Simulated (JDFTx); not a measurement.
# SiC (Moissanite 3C) (F-43m) in JDFTx: notebook

The runs below take SiC (Moissanite 3C) through single point, with LDA, PBEsol.

Program: JDFTx 1.7.0 (patched build). These are calculated values, not measurements. Logs are shortened: lines on timing, memory, paths and dates and some standing lists are left out, and cuts for length are marked. The log counts tension as positive stress, the text compression.

**The experiment to reproduce.**

From “Insight into the structural, elastic and electronic properties of a new orthorhombic 6O-SiC polytype”, 2020, pmc:7200658, for a bulk crystal of SiC: band gap 2.4 eV (indirect).

The results are compared with them further down.

### Step 1. Starting point

Symmetry: F-43m, No. 216, cubic system. The conventional cell has a = 4.358 Å, b = 4.358 Å, c = 4.358 Å, α = 90.00°, β = 90.00°, γ = 90.00°. Si (site symmetry -43m) has 4 C at 1.89 Å as nearest neighbours. C (site symmetry -43m) has 4 Si at 1.89 Å as nearest neighbours.

### Step 2. Single point, LDA

SiC.in

```
lattice Face-Centered Cubic 8.2354264511
coords-type Lattice
ion Si     0.0000000000     0.0000000000     0.0000000000 1
ion C      0.7500000000     0.7500000000     0.7500000000 1

ion-species pseudo/Si.upf
ion-species pseudo/C.upf
elec-cutoff 41 328
elec-ex-corr lda-PW
kpoint-folding 10 10 10
elec-smearing Fermi 0.0018374661
elec-n-bands 9
electronic-SCF nIterations 100 energyDiffThreshold 1e-09
electronic-minimize nIterations 30 energyDiffThreshold 1e-7
converge-empty-states yes
forces-output-coords Cartesian

dump-name run.$VAR
dump End Ecomponents EigStats BandEigs Kpoints Forces Stress ElecDensity Dtot KEdensity
```

Potentials or basis: PseudoDojo-SR-LDA-0.4.1-standard with smoothed tails.

Command:

```bash
> jdftx -c 1 -i SiC.in -o SiC.out
```

Standard output:

```text
*************** JDFTx 1.7.0 (patched build) ***************

Input parsed successfully to the following command list (including defaults):
[... the input with its defaults ...]

---------- Setting up symmetries ----------

Found 48 point-group symmetries of the bravais lattice
Found 24 space-group symmetries with basis
Applied RMS atom displacement 0 bohrs to make symmetries exact.

---------- Initializing the Grid ----------
R =
[            0      4.11771      4.11771  ]
[      4.11771            0      4.11771  ]
[      4.11771      4.11771            0  ]
unit cell volume = 139.636
G =
[  -0.762946   0.762946   0.762946  ]
[   0.762946  -0.762946   0.762946  ]
[   0.762946   0.762946  -0.762946  ]
Minimum fftbox size, Smin = [  48  48  48  ]
Chosen fftbox size, S = [  48  48  48  ]

---------- Initializing tighter grid for wavefunction operations ----------
R =
[            0      4.11771      4.11771  ]
[      4.11771            0      4.11771  ]
[      4.11771      4.11771            0  ]
unit cell volume = 139.636
G =
[  -0.762946   0.762946   0.762946  ]
[   0.762946  -0.762946   0.762946  ]
[   0.762946   0.762946  -0.762946  ]
Minimum fftbox size, Smin = [  36  36  36  ]
Chosen fftbox size, S = [  36  36  36  ]

---------- Exchange Correlation functional ----------
Initalized Slater LDA exchange.
Initalized Perdew-Wang LDA correlation.

---------- Setting up pseudopotentials ----------
Width of ionic core gaussian charges (only for fluid interactions / plotting) set to 0

Reading pseudopotential file 'pseudo/Si.upf':
  'Si' pseudopotential, 'SLA  PW   NOGX NOGC' functional
  Generated using ONCVPSP code by D. R. Hamann
  4 valence electrons, 2 orbitals, 6 projectors, 1001 radial grid points, with lMax = 2
    3S    l: 0   occupation:  2.0   eigenvalue: -0.399800
    3P    l: 1   occupation:  2.0   eigenvalue: -0.152981
  Core radius for overlap checks: 1.86 bohrs.

Reading pseudopotential file 'pseudo/C.upf':
  'C' pseudopotential, 'SLA  PW   NOGX NOGC' functional
  Generated using ONCVPSP code by D. R. Hamann
  4 valence electrons, 2 orbitals, 4 projectors, 1001 radial grid points, with lMax = 1
    2S    l: 0   occupation:  2.0   eigenvalue: -0.501235
    2P    l: 1   occupation:  2.0   eigenvalue: -0.199029
  Core radius for overlap checks: 1.21 bohrs.

Initialized 2 species with 2 total atoms.

Folded 1 k-points by 10x10x10 to 1000 k-points.

---------- Setting up k-points, bands, fillings ----------
Adding inversion symmetry to k-mesh for non-inversion-symmetric unit cell.
Reduced to 47 k-points under symmetry.
Computing the number of bands and number of electrons
Calculating initial fillings.
nElectrons:   8.000000   nBands: 9   nStates: 47

----- Setting up reduced wavefunction bases (one per k-point) -----
average nbasis = 1750.583 , ideal nbasis = 1750.927

---------- Setting up ewald sum ----------
Optimum gaussian width for ewald sums = 1.870194 bohr.
Real space sum over 1331 unit cells with max indices [  5  5  5  ]
Reciprocal space sum over 2197 terms with max indices [  6  6  6  ]

---------- Allocating electronic variables ----------
Initializing wave functions:  linear combination of atomic orbitals
Note: number of bands (9) exceeds available atomic orbitals (8)
Si pseudo-atom occupations:   s ( 2 )  p ( 2 )
C pseudo-atom occupations:   s ( 2 )  p ( 2 )
	FillingsUpdate:  mu: +0.478480008  nElectrons: 8.000000
LCAOMinimize: Iter:   0  F: -9.5990014903827738  |grad|_K:  1.101e-02  alpha:  1.000e+00
	FillingsUpdate:  mu: +0.418434270  nElectrons: 8.000000
LCAOMinimize: Iter:   1  F: -9.6990151547760348  |grad|_K:  2.087e-04  alpha:  4.155e-01  linmin: -4.812e-01  cgtest:  8.218e-01
LCAOMinimize: Encountered beta<0, resetting CG.
[... 6 lines of inner loops ...]
LCAOMinimize: Iter:   4  F: -9.6990629696108179  |grad|_K:  5.183e-07  alpha:  7.592e-01  linmin:  3.877e-05  cgtest: -8.976e-05
	FillingsUpdate:  mu: +0.417293786  nElectrons: 8.000000
LCAOMinimize: Iter:   5  F: -9.6990629698854800  |grad|_K:  1.421e-08  alpha:  5.371e-01  linmin:  8.179e-04  cgtest: -2.312e-04
LCAOMinimize: Converged (|Delta F|<1.000000e-06 for 2 iters).

-------- Electronic minimization -----------
Will mix electronic density at each iteration.
	FillingsUpdate:  mu: +0.417293786  nElectrons: 8.000000
	FillingsUpdate:  mu: +0.364611865  nElectrons: 8.000000
SCF: Cycle:  0   F: -9.777740239272232   dF: -7.868e-02   |Residual|: 5.938e-02   |deigs|: 2.246e-01
	FillingsUpdate:  mu: +0.363598560  nElectrons: 8.000000
SCF: Cycle:  1   F: -9.779057115898960   dF: -1.317e-03   |Residual|: 3.251e-02   |deigs|: 1.130e-02
	FillingsUpdate:  mu: +0.364454419  nElectrons: 8.000000
SCF: Cycle:  2   F: -9.779177842659395   dF: -1.207e-04   |Residual|: 5.042e-03   |deigs|: 3.361e-03
	FillingsUpdate:  mu: +0.365242573  nElectrons: 8.000000
SCF: Cycle:  3   F: -9.779198926300118   dF: -2.108e-05   |Residual|: 3.979e-03   |deigs|: 1.169e-03
	FillingsUpdate:  mu: +0.365129889  nElectrons: 8.000000
SCF: Cycle:  4   F: -9.779207232542399   dF: -8.306e-06   |Residual|: 8.824e-04   |deigs|: 2.094e-04
	FillingsUpdate:  mu: +0.365106093  nElectrons: 8.000000
SCF: Cycle:  5   F: -9.779207534986668   dF: -3.024e-07   |Residual|: 4.472e-04   |deigs|: 1.120e-04
	FillingsUpdate:  mu: +0.365133275  nElectrons: 8.000000
SCF: Cycle:  6   F: -9.779207725324211   dF: -1.903e-07   |Residual|: 1.360e-04   |deigs|: 8.735e-05
	FillingsUpdate:  mu: +0.365136688  nElectrons: 8.000000
SCF: Cycle:  7   F: -9.779207738322677   dF: -1.300e-08   |Residual|: 7.901e-05   |deigs|: 6.741e-05
	FillingsUpdate:  mu: +0.365143574  nElectrons: 8.000000
SCF: Cycle:  8   F: -9.779207744424729   dF: -6.102e-09   |Residual|: 1.068e-05   |deigs|: 7.104e-05
	FillingsUpdate:  mu: +0.365145012  nElectrons: 8.000000
SCF: Cycle:  9   F: -9.779207745146509   dF: -7.218e-10   |Residual|: 9.610e-06   |deigs|: 7.949e-05
	FillingsUpdate:  mu: +0.365144999  nElectrons: 8.000000
SCF: Cycle: 10   F: -9.779207745393553   dF: -2.470e-10   |Residual|: 1.002e-05   |deigs|: 1.382e-04
SCF: Converged (|Delta E|<1.000000e-09 for 2 iters).

Setting wave functions to eigenvectors of Hamiltonian
Converging empty states (this may take a while):
EmptyStates: None of the convergence criteria satisfied.
|deigs|: 1.648e-03

# Stress tensor in Cartesian coordinates [Eh/a0^3]:
[   0.00016805            0            0  ]
[            0   0.00016805            0  ]
[            0            0   0.00016805  ]

# Ionic positions in lattice coordinates:
ion Si   0.000000000000000   0.000000000000000   0.000000000000000 1
ion C   0.750000000000000   0.750000000000000   0.750000000000000 1

# Forces in Cartesian coordinates:
force Si  -0.000000000000000   0.000000000000000   0.000000000000000 1
force C   0.000000000000000  -0.000000000000000   0.000000000000000 1

# Energy components:
   Eewald =      -10.4656108846381297
       EH =        1.1553268312974723
     Eloc =       -3.4440125146493412
      Enl =        0.2967130388747937
      Exc =       -3.7780262572784178
 Exc_core =        0.5373465914606367
       KE =        5.9190554503511459
-------------------------------------
     Etot =       -9.7792077445818428
       TS =        0.0000000008117098
-------------------------------------
        F =       -9.7792077453935526

IonicMinimize: Iter:   0  F: -9.779207745393553  |grad|_K:       -nan
IonicMinimize: None of the convergence criteria satisfied after 0 iterations.

#--- Lowdin population analysis ---
# oxidation-state Si +1.069
# oxidation-state C -0.999

Dumping 'run.eigStats' ...
	eMin: -0.223117 at state 0 ( [ +0.000000 +0.000000 +0.000000 ] spin 0 )
	HOMO: +0.340025 at state 0 ( [ +0.000000 +0.000000 +0.000000 ] spin 0 )
	mu  : +0.365144
	LUMO: +0.388860 at state 30 ( [ +0.000000 +0.500000 +0.500000 ] spin 0 )
	eMax: +0.925459 at state 5 ( [ +0.000000 +0.000000 +0.500000 ] spin 0 )
	HOMO-LUMO gap: +0.048835
	Optical gap  : +0.166355 at state 30 ( [ +0.000000 +0.500000 +0.500000 ] spin 0 )
WARNING: the last solve of the electrons (or of bands or displaced states from it) ended unconverged.
Done!
[note: mu as printed may lie anywhere between the filled and the empty levels]
```

Run time: 29 s. Hardware: 1 thread of AMD EPYC 7R43 (Zen 3), shared host; peak memory 0.08 GiB.

Results:

```yaml
Free_energy: -266.1058 eV
Pressure: -4.9 GPa
Band_gap_on_the_k_mesh: 1.33 eV, indirect (least direct gap 4.53 eV)
Loewdin_charges: Si +1.07; C -1.00 e
```

Levels at points of the mesh, in eV from the valence-band top:
| k point | band 2 | band 3 | band 4 | band 5 |
| --- | --- | --- | --- | --- |
| (0.00, 0.00, 0.00) | 0.00 | 0.00 | 0.00 | 6.29 |
| (0.00, 0.00, 0.50) | -8.56 | -1.06 | -1.06 | 5.39 |
| (0.00, 0.50, 0.50) | -7.82 | -3.20 | -3.20 | 1.33 |

Caveat: the empty levels aren't tightly converged.

### Step 3. Single point, PBEsol

Changes to SiC.in since step 2:

```diff
@@ -1,5 +1,8 @@
-lattice Face-Centered Cubic 8.2354264511
-coords-type Lattice
+lattice \
+    0.0000000000     4.1177132256     4.1177132256 \
+    4.1177132256     0.0000000000     4.1177132256 \
+    4.1177132256     4.1177132256     0.0000000000
+coords-type Cartesian
 ion Si     0.0000000000     0.0000000000     0.0000000000 1
-ion C      0.7500000000     0.7500000000     0.7500000000 1
+ion C      6.1765698383     6.1765698383     6.1765698383 1
 
@@ -8,3 +11,3 @@
 elec-cutoff 41 328
-elec-ex-corr lda-PW
+elec-ex-corr gga-PBEsol
 kpoint-folding 10 10 10
```

Potentials or basis: PseudoDojo-SR-PBEsol-0.4.1-standard with smoothed tails.

Command:

```bash
> jdftx -c 1 -i SiC.in -o SiC.out
```

Wall time 30 s (1 thread of AMD EPYC 7R43 (Zen 3), shared host); peak memory 0.09 GiB.

The run converged. Its results:

- Free energy: -264.0449 eV
- Pressure: -0.1 GPa
- Band gap on the k mesh: 1.24 eV, indirect (least direct gap 4.46 eV)
- Loewdin charges: Si +1.07; C -1.00 e

Levels at points of the mesh, in eV from the valence-band top:
| k point | band 2 | band 3 | band 4 | band 5 |
| --- | --- | --- | --- | --- |
| (0.00, 0.00, 0.00) | 0.00 | 0.00 | 0.00 | 6.17 |
| (0.00, 0.00, 0.50) | -8.61 | -1.06 | -1.06 | 5.36 |
| (0.00, 0.50, 0.50) | -7.84 | -3.22 | -3.22 | 1.24 |

Caveat: the empty levels aren't tightly converged.

### Step 4. Comparison with measurements

Step 2. Against the measured gap of SiC, 2.4 eV (indirect; quoted in “Insight into the structural, elastic and electronic properties of a new orthorhombic 6O-SiC polytype”, 2020, pmc:7200658), the calculated 1.33 eV is off by -1.07 eV. The value is that of LDA on a finite k mesh, which can miss the band edges, without temperature or zero-point motion. Semilocal functionals fall short of measured gaps as a rule.

Step 3. Measured gap of SiC: 2.4 eV (indirect; quoted in “Insight into the structural, elastic and electronic properties of a new orthorhombic 6O-SiC polytype”, 2020, pmc:7200658). This calculation gives 1.24 eV (-1.16 eV). The value is that of PBEsol on a finite k mesh, which can miss the band edges, without temperature or zero-point motion. Semilocal functionals fall short of measured gaps as a rule.
